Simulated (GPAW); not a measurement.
# V (P6_3/mmc) in GPAW: notebook

One crystal, V, is run at these levels: PBEsol+U; tasks: band structure.

Everything below comes from runs of GPAW 26.7.0. Logs are shortened: lines on timing, memory, paths and dates and some standing lists are left out, and cuts for length are marked. The log counts tension as positive stress, the text compression.

## (1) Starting point

The structure is hexagonal, space group P6_3/mmc (No. 194). The conventional cell has a = 2.604 Å, b = 2.604 Å, c = 4.723 Å, α = 90.00°, β = 90.00°, γ = 120.00°. Around V (site symmetry -6m2) lie 12 V at 2.60 to 2.80 Å.

This isn't the form of V at room conditions, which is bcc.

## (2) Band structure, PBEsol+U, collinear spin, ferromagnetic start

The input, run.py:

```python
from ase import Atoms
from ase.dft.bandgap import bandgap
from ase.io import write
from ase.units import GPa
from gpaw import GPAW, PW, setup_paths

setup_paths.insert(0, '.')

atoms = Atoms(['V', 'V'],
              cell=[[2.6042941027, 0.0, 0.0],
                    [-1.3021470513, 2.2553848518, 0.0],
                    [0.0, 0.0, 4.723336]],
              scaled_positions=[[0.3333333333, 0.6666666667, 0.25],
                                [0.6666666667, 0.3333333333, 0.75]],
              pbc=True)
atoms.set_initial_magnetic_moments([2.0, 2.0])

calc = GPAW(mode=PW(600),
            xc='PBEsol',
            kpts={'size': (9, 9, 4), 'gamma': True},
            occupations={'name': 'fermi-dirac', 'width': 0.05},
            setups={'V': ':d,4.0'},
            nbands=26,
            convergence={'density': 1e-05, 'energy': 1e-05},
            maxiter=150,
            txt='gpaw.txt')
atoms.calc = calc
energy = atoms.get_potential_energy()
forces = atoms.get_forces()
stress = atoms.get_stress()
calc.write('gs.gpw')
write('result.traj', atoms)
print(f'Energy: {energy:.6f} eV')
print('Forces (eV/A):')
print(forces.round(4))
print('Stress (GPa):', (stress / GPa).round(3))
print('Moments:', calc.get_magnetic_moments().round(3))
print('Fermi level:', round(calc.get_fermi_level(), 4), 'eV')
print(f'Gap: {bandgap(calc)[0]:.4f} eV, direct: {bandgap(calc, direct=True)[0]:.4f} eV')

path = atoms.cell.bandpath('GMKGALHA,LM,KH', npoints=80, eps=1e-4)
bs_calc = calc.fixed_density(kpts=path, symmetry='off', nbands=37,
                             convergence={'bands': 'CBM+6.0', 'eigenstates': 1e-6}, txt='bands.txt')
bs = bs_calc.band_structure()
bs.write('bs.json')
print(f'Gap on the path: {bandgap(bs_calc)[0]:.4f} eV')
```

Potentials or basis: PAW data sets generated in the run's folder for this functional, pw.

On the command line:

```bash
> gpaw-setup -f PBEsol V
> OMP_NUM_THREADS=1 python run.py
```

gpaw.txt:

```text
__  _  _
 | _ |_)|_||  |
 |__||  | ||/\| - 26.7.0

Input parameters:
  mode=PW(ecut=600.0),
  convergence={'density': 1e-05, 'energy': 1e-05},
  kpts=MonkhorstPack(size=(9, 9, 4), gamma=True),
  maxiter=150,
  nbands=26,
  occupations=Occupations(name='fermi-dirac', width=0.05),
  setups={'V': ':d,4.0'},
  xc=XC(name='PBEsol')

Diagonalizing LCAO Hamiltonian
Converting LCAO to pw mode

          V

        V

Atoms  # Å, Bohr magnetons
|   | symbol |         x |        y |        z |    initial magnetic moments |
|---|--------|-----------|----------|----------|-----------------------------|
| 0 |      V | -0.000000 | 1.503590 | 1.180834 | ( 0.0000,  0.0000,  2.0000) |
| 1 |      V |  1.302147 | 0.751795 | 3.542502 | ( 0.0000,  0.0000,  2.0000) |

Unit cell  # Å
| periodic |         x |        y |        z |  lengths |     angles |
|----------|-----------|----------|----------|----------|------------|
|      yes |  2.604294 | 0.000000 | 0.000000 | 2.604294 |  90.000000 |
|      yes | -1.302147 | 2.255385 | 0.000000 | 2.604294 |  90.000000 |
|      yes |  0.000000 | 0.000000 | 4.723336 | 4.723336 | 120.000000 |

Number of symmetries: 12
Symmetry operations  # r_c * U_cc + t_c -> r_c
|    | kind |            matrix            |
|----|------|------------------------------|
|  0 |  σ   |  1, 1, 0,  0,-1, 0,  0, 0, 1 |
|  1 |  S6  |  1, 1, 0, -1, 0, 0,  0, 0,-1 |
|  2 |  E   |  1, 0, 0,  0, 1, 0,  0, 0, 1 |
|  3 |  C2  |  1, 0, 0, -1,-1, 0,  0, 0,-1 |
|  4 |  C2  |  0, 1, 0,  1, 0, 0,  0, 0,-1 |
|  5 |  C3  |  0, 1, 0, -1,-1, 0,  0, 0, 1 |
|  6 |  S6  |  0,-1, 0,  1, 1, 0,  0, 0,-1 |
|  7 |  σ   |  0,-1, 0, -1, 0, 0,  0, 0, 1 |
|  8 |  σ   | -1, 0, 0,  1, 1, 0,  0, 0, 1 |
|  9 |  i   | -1, 0, 0,  0,-1, 0,  0, 0,-1 |
| 10 |  C3  | -1,-1, 0,  1, 0, 0,  0, 0, 1 |
| 11 |  C2  | -1,-1, 0,  0, 1, 0,  0, 0,-1 |

BZ-sampling:
  Number of BZ points: 324
  Number of IBZ points: 43

  Monkhorst-Pack size: [9, 9, 4]
  Monkhorst-Pack shift: [0.0, 0.0, 0.125]

K-points  # in reciprocal-cell coordinates
|     |                                coordinates |     weight |
|-----|--------------------------------------------|------------|
|   0 | (  0.00000000,   0.00000000,   0.00000000) | 0.00308642 |
|   1 | (  0.00000000,   0.00000000,   0.25000000) | 0.00617284 |
|   2 | (  0.00000000,   0.00000000,   0.50000000) | 0.00308642 |
|   3 | (  0.11111111,   0.00000000,  -0.25000000) | 0.01851852 |
|   4 | (  0.11111111,   0.00000000,   0.00000000) | 0.01851852 |
|   5 | (  0.11111111,   0.00000000,   0.25000000) | 0.01851852 |
|   6 | (  0.11111111,   0.00000000,   0.50000000) | 0.01851852 |
|   7 | (  0.22222222,  -0.11111111,   0.00000000) | 0.01851852 |
|   8 | (  0.22222222,  -0.11111111,   0.25000000) | 0.03703704 |
|   9 | (  0.22222222,  -0.11111111,   0.50000000) | 0.01851852 |
| ... |                                            |            |
|  42 | (  0.44444444,   0.44444444,   0.50000000) | 0.01851852 |

Plane wave coefficients: 936
Cutoff: 600.0 eV

Spin-components: 2 (collinear spins)
Bands:           26
Projectors:      12
Spin-degeneracy: 1
Datatype:        complex128

Parallelization:
  kpt:    1
  domain: 1
  band:   1

Density:
  Valence electrons: 26.0
  Components: 2
  Grid points: [15 15 27]
  Charge: 0.0  # |e|

Potential:
  Grid points: [15 15 27]

species:
  V:
    name:    Vanadium
    Z:       23.0
    valence: 13
    core:    10
    charge:  0.0  # [|e|]
    Hubbard: {U: 4.0,  # eV
              l: 2,
              scale: True}
    compensation charges:
      type: gauss
      rc: 0.37  # [Å]
      lmax: 2
    cutoffs:
      filter: 2.14  # [Å]
      core: 0.96  # [Å]
    projectors
    | kind |    occ | energy [eV] | rcut [Å] |
    |------|--------|-------------|----------|
    |   3s |  2.000 |     -70.022 |    1.254 |
    |   4s |  2.000 |      -4.715 |    1.254 |
    |   3p |  6.000 |     -43.949 |    1.281 |
    |   4p |  0.000 |      -1.426 |    1.281 |
    |   3d |  3.000 |      -5.183 |    1.169 |
    |    d |        |      22.028 |    1.169 |

    Using partial waves for V as LCAO basis

Reference energy: -51585.477082  # eV

eigensolver:
  PPCG
  Converge bands: occupied
  niter=2

density mixing:
  MSR1-Mixer
  Pratt-step length: 0.05
  Maximum mixing coefficient: 0.75
  Old densities: 10
  SVD Regularization: 0.005
  Good broyden scale: 1.0
  Trust region scale: 1.0
  Backstep threshold: 4.0
  History deletion threshold: 6.0
  Fourier metric: weight=20.0, sigma=0.015

occupation numbers:
  Fermi-Dirac:
    width: 0.0500  # eV

poisson solver:
  ecut: 4800.0  # eV

xc functional:
  name: PBEsol with 2 nearest neighbor stencil

convergence criteria:
- Maximum integral of absolute [dens]ity change: 1e-05 electrons / valence electron
- Maximum [total energy] change in last 3 cyles: 1e-05 eV / valence electron
- Maximum integral of absolute [eigenst]ate change: 4e-08 eV^2 / valence electron
maximum number of iterations: 150

SCF iterations
|iter     | |      energy | eigst |  dens |  magmom |
|---------|-|-------------|-------|-------|---------|
|iter:   1| |   -9.626172 | +0.46 |       |  +4.0133|
|iter:   2| |   -9.480979 | -1.47 | -1.02 |  +3.9778|
|iter:   3| |   -9.136456 | -1.50 | -1.07 |  +3.7106|
|iter:   4| |   -9.182998 | -3.37 | -1.81 |  +3.7035|
|iter:   5| |   -9.304859 | -2.92 | -1.93 |  +3.5817|
|iter:   6| |   -9.387039 | -3.03 | -1.98 |  +3.3808|
|iter:   7| |   -9.427192 | -3.48 | -2.07 |  +3.1805|
|iter:   8| |   -9.421554 | -2.49 | -2.18 |  +2.6549|
|iter:   9| |   -9.445316 | -2.67 | -2.10 |  +2.9682|
|iter:  10| |   -9.452111 | -3.98 | -2.14 |  +2.8322|
|iter:  11| |   -9.429360 | -2.69 | -2.07 |  +2.1705|
[... 4 lines left out ...]
|iter:  16| |   -9.459531 | -5.10 | -2.41 |  +2.6825|
|iter:  17| |   -9.462392 | -4.78 | -2.33 |  +2.5942|
|iter:  18| |   -9.466995 | -4.33 | -2.40 |  +2.4415|
|iter:  19| |   -9.462695 | -4.28 | -2.48 |  +2.6059|
|iter:  20| |   -9.471014 | -4.17 | -2.36 |  +2.4061|
|iter:  21| |   -9.475942 | -3.79 | -2.48 |  +2.4705|
|iter:  22| |   -9.480834 | -4.24 | -2.34 |  +2.3430|
|iter:  23| |   -9.480236 | -4.48 | -2.93 |  +2.2285|
|iter:  24| |   -9.481246 | -4.79 | -2.65 |  +2.3032|
|iter:  25| |   -9.481259 | -5.71 | -3.59 |  +2.3189|
|iter:  26| |   -9.481272c| -6.65 | -3.42 |  +2.3141|
|iter:  27| |   -9.481260c| -6.58 | -3.62 |  +2.3112|
|iter:  28| |   -9.481249c| -7.03 | -3.81 |  +2.3059|
|iter:  29| |   -9.481247c| -7.66c| -4.98 |  +2.3054|
|iter:  30| |   -9.481247c| -8.25c| -5.37c|  +2.3056|

Converged in 30 steps
Energy contributions relative to reference atoms: (reference = -51585.477082)

Energy contributions:
  Kinetic:          -0.264476
  Coulomb:           0.327614
  Zero:              0.264094
  External:          0.000000
  Xc:               -9.802815
  Entropy:          -0.011329
  Spinorbit:         0.000000
  ----------------------------
  Free energy:      -9.486912
  Extrapolated:     -9.481247

dipole moment: (0.000000, 0.000000, 0.000000)  # |e|*Ang

Total magnetic moment: (0.000000, 0.000000, 2.305572)

Local magnetic moments
|        x |        y |        z |
|----------|----------|----------|
| 0.000000 | 0.000000 | 1.032043 |  # V    0
| 0.000000 | 0.000000 | 1.032043 |  # V    1

Fermi level: 9.951
Eigenvalues  # (at kpt = [0.000, 0.000, 0.000])
| band index |      eig [eV] | occ [0-1] |      eig [eV] | occ [0-1] |
|------------|---------------|-----------|---------------|-----------|
|          0 |       -55.061 |     1.000 |       -54.024 |     1.000 |
|        ... |               |           |               |           |
|          6 |       -28.404 |     1.000 |       -27.374 |     1.000 |
|          7 |       -28.404 |     1.000 |       -27.374 |     1.000 |
|          8 |         2.305 |     1.000 |         2.756 |     1.000 |
|          9 |         4.798 |     1.000 |         7.052 |     1.000 |
|         10 |         7.000 |     1.000 |         9.251 |     1.000 |
|         11 |         8.925 |     1.000 |        10.556 |     0.000 |
|         12 |         9.016 |     1.000 |        11.231 |     0.000 |
|         13 |         9.016 |     1.000 |        11.232 |     0.000 |
|         14 |         9.314 |     1.000 |        11.578 |     0.000 |
|         15 |         9.314 |     1.000 |        11.578 |     0.000 |
|         16 |        12.018 |     0.000 |        12.833 |     0.000 |
|         17 |        12.018 |     0.000 |        12.833 |     0.000 |
|         18 |        13.103 |     0.000 |        13.942 |     0.000 |
|         19 |        13.103 |     0.000 |        13.942 |     0.000 |
|         20 |        16.019 |     0.000 |        18.511 |     0.000 |
|        ... |               |           |               |           |
|         25 |        33.545 |     0.000 |        34.055 |     0.000 |

No gap
No difference between direct/indirect transitions

Forces  # eV/Ang
|        x |        y |        z |
|----------|----------|----------|
| -0.00000 | -0.00000 |  0.00000 |  # V    0
|  0.00000 |  0.00000 | -0.00000 |  # V    1

Stress tensor  # eV/Ang^3
|         x |         y |         z |
|-----------|-----------|-----------|
| -0.095547 |  0.000000 |  0.000000 |
|  0.000000 | -0.095547 | -0.000000 |
|  0.000000 | -0.000000 | -0.047235 |

# Writing to gs.gpw (mode='')
```

It took 2.5 min on 1 thread of Arm Neoverse V1, shared host; peak memory 0.29 GiB.

What came out:

* Free energy: -9.4869 eV
* Pressure: 12.7 GPa
* Band gap along the path: none (metal or under the smearing width)
* Net moment: 2.31 μB per cell
* Site moments: V +1.03 μB

Stress tensor (GPa, compression positive):
```
15.31  0.00  0.00
 0.00 15.31  0.00
 0.00  0.00  7.57
```

Levels at the corners of the path, in eV from the Fermi level:
Spin up:
| point | band 12 | band 13 | band 14 | band 15 | band 16 | band 17 |
| --- | --- | --- | --- | --- | --- | --- |
| Γ | -1.03 | -0.93 | -0.93 | -0.64 | -0.64 | 2.07 |
| M | -1.81 | -1.61 | -0.36 | 0.80 | 2.20 | 2.31 |
| K | -2.11 | -0.61 | -0.38 | -0.38 | 0.32 | 0.32 |
| Γ | -1.03 | -0.93 | -0.93 | -0.64 | -0.64 | 2.07 |
| A | -3.07 | -0.85 | -0.85 | -0.85 | -0.85 | 2.69 |
| L | -2.93 | 0.25 | 0.25 | 1.84 | 1.84 | 2.28 |
| H | -2.28 | -1.66 | -1.66 | 0.48 | 0.48 | 1.41 |
| A | -3.07 | -0.85 | -0.85 | -0.85 | -0.85 | 2.69 |
| L | -2.93 | 0.25 | 0.25 | 1.84 | 1.84 | 2.28 |
| M | -1.81 | -1.61 | -0.36 | 0.80 | 2.20 | 2.31 |
| K | -2.11 | -0.61 | -0.38 | -0.38 | 0.32 | 0.32 |
| H | -2.28 | -1.66 | -1.66 | 0.48 | 0.48 | 1.41 |
Spin down:
| point | band 9 | band 10 | band 11 | band 12 | band 13 | band 14 | band 15 | band 16 |
| --- | --- | --- | --- | --- | --- | --- | --- | --- |
| Γ | -7.19 | -2.90 | -0.70 | 0.60 | 1.28 | 1.28 | 1.63 | 1.63 |
| M | -2.48 | -2.24 | -2.14 | -0.11 | 0.30 | 1.24 | 1.56 | 4.09 |
| K | -1.51 | -1.08 | -1.03 | -1.03 | 0.30 | 0.30 | 1.48 | 3.29 |
| Γ | -7.19 | -2.90 | -0.70 | 0.60 | 1.28 | 1.28 | 1.63 | 1.63 |
| A | -5.37 | -5.37 | -0.15 | -0.15 | 1.33 | 1.33 | 1.33 | 1.33 |
| L | -2.77 | -2.77 | -1.01 | -1.01 | 1.75 | 1.75 | 2.65 | 2.65 |
| H | -1.14 | -1.14 | -0.86 | -0.86 | -0.16 | -0.16 | 1.90 | 1.90 |
| A | -5.37 | -5.37 | -0.15 | -0.15 | 1.33 | 1.33 | 1.33 | 1.33 |
| L | -2.77 | -2.77 | -1.01 | -1.01 | 1.75 | 1.75 | 2.65 | 2.65 |
| M | -2.48 | -2.24 | -2.14 | -0.11 | 0.30 | 1.24 | 1.56 | 4.09 |
| K | -1.51 | -1.08 | -1.03 | -1.03 | 0.30 | 0.30 | 1.48 | 3.29 |
| H | -1.14 | -1.14 | -0.86 | -0.86 | -0.16 | -0.16 | 1.90 | 1.90 |

Caveat: the U is typed as a test and isn't derived for this compound. The state reached can hang on the start; a lower one may exist.

## (3) Band structure, PBEsol+U, collinear spin, ferromagnetic start

run.py: that of step 2 with these lines changed.

```diff
@@ -21,3 +21,3 @@
             occupations={'name': 'fermi-dirac', 'width': 0.05},
-            setups={'V': ':d,4.0'},
+            setups={'V': ':d,6.0'},
             nbands=26,
```

Potentials or basis: PAW data sets generated in the run's folder for this functional, pw.

On the command line:

```bash
> gpaw-setup -f PBEsol V
> OMP_NUM_THREADS=1 python run.py
```

Run time: 7.8 min. Hardware: 1 thread of Arm Neoverse V1, shared host; peak memory 0.29 GiB.

It converged, with:

| Quantity | Value |
| --- | --- |
| Free energy | -6.2412 eV |
| Pressure | 44.5 GPa |
| Band gap along the path | none (metal or under the smearing width) |
| Net moment | 5.98 μB per cell |
| Site moments | V +2.56 μB |

Stress tensor (GPa, compression positive):
```
54.19  0.00  0.00
 0.00 54.19  0.00
 0.00  0.00 25.02
```

Levels at the corners of the path, in eV from the Fermi level:
Spin up:
```tsv
point	band 13	band 14	band 15	band 16	band 17	band 18	band 19	band 20
Γ	-2.61	-2.61	-1.53	-1.01	0.03	0.03	1.12	1.12
M	-1.23	-1.18	-0.60	0.28	0.39	1.19	3.55	4.84
K	-2.32	-2.20	-2.20	0.44	1.33	1.33	5.27	6.66
Γ	-2.61	-2.61	-1.53	-1.01	0.03	0.03	1.12	1.12
A	-2.81	-2.81	-1.63	-1.63	0.66	0.66	0.66	0.66
L	-0.15	-0.15	0.35	0.35	0.59	0.59	2.65	2.65
H	-3.06	-3.06	-1.42	-1.42	2.33	2.33	6.09	6.09
A	-2.81	-2.81	-1.63	-1.63	0.66	0.66	0.66	0.66
L	-0.15	-0.15	0.35	0.35	0.59	0.59	2.65	2.65
M	-1.23	-1.18	-0.60	0.28	0.39	1.19	3.55	4.84
K	-2.32	-2.20	-2.20	0.44	1.33	1.33	5.27	6.66
H	-3.06	-3.06	-1.42	-1.42	2.33	2.33	6.09	6.09
```
Spin down:
```
point  band 8  band 9  band 10  band 11  band 12  band 13
    Γ  -35.35   -6.78    -1.33    -0.55     3.02     4.74
    M  -35.53   -0.82    -0.68    -0.31     1.19     2.04
    K  -35.92    0.08     0.43     0.78     0.78     2.17
    Γ  -35.35   -6.78    -1.33    -0.55     3.02     4.74
    A  -35.38   -4.89    -4.89     1.79     1.79     4.69
    L  -35.59   -1.25    -1.25     1.25     1.25     2.75
    H  -35.96    0.37     0.37     0.84     0.84     1.93
    A  -35.38   -4.89    -4.89     1.79     1.79     4.69
    L  -35.59   -1.25    -1.25     1.25     1.25     2.75
    M  -35.53   -0.82    -0.68    -0.31     1.19     2.04
    K  -35.92    0.08     0.43     0.78     0.78     2.17
    H  -35.96    0.37     0.37     0.84     0.84     1.93
```

Caveat: the pressure on the cell as given is tens of GPa; the U is typed as a test and isn't derived for this compound.

(Continued in part 2 of 2.)
